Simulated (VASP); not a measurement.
The system is TlCl.

```
Tl Cl
1.0
     0.00000    3.21955    3.21955
     3.21955    0.00000    3.21955
     3.21955    3.21955    0.00000
Tl Cl
1 1
Direct
  0.00000 0.00000 0.00000
  0.50000 0.50000 0.50000
```

The cell comes from a database or a generator and needn't be the stable form of this composition.

* Program: VASP 6.6.1
* Task: single point
* Functional: PBE
* Potentials or basis: VASP PAW PBE potentials, release 64 (Tl_d, Cl)
* Cutoff: 520 eV
* k mesh: 7 × 7 × 7
* Occupations: fermi-dirac, width 0.05 eV
* Spin: no spin polarisation

On this cell: pressure 0.8 GPa; largest force zero by symmetry; band gap on the k mesh 2.72 eV, direct.

The same run follows on a disturbed copy (atoms moved at random, drawn with an rms of 0.05 Å):

```
Tl Cl
1.0
     0.00000    3.21955    3.21955
     3.21955    0.00000    3.21955
     3.21955    3.21955    0.00000
Tl Cl
1 1
Direct
  0.99867 0.00773 0.98761
  0.50642 0.50327 0.49415
```

Q: What changes?

A: The energy moves by +0.3 meV/atom; pressure 0.8 GPa; largest force 0.029 eV/Å; band gap on the k mesh 2.72 eV, direct.

Forces in eV/Å, atoms in the order of the input:
```
Tl   0.004  0.028  0.006
Cl  -0.004 -0.028 -0.006
```

Caveats: spin-orbit coupling is left out, which as a rule narrows the gap of such compounds by several tenths of an eV; an odd mesh through Γ misses points on the zone boundary, where band edges often lie.

Of two timed runs behind this (PBE single point; inputs of 2 atoms), the shorter needed 11 s of wall time and the longer 72 s, on one MPI rank of Intel Xeon 6975P-C (Granite Rapids). Launch command: `mpirun -np 1 vasp_std > vasp.out`. The hosts were shared, so the times are rough.
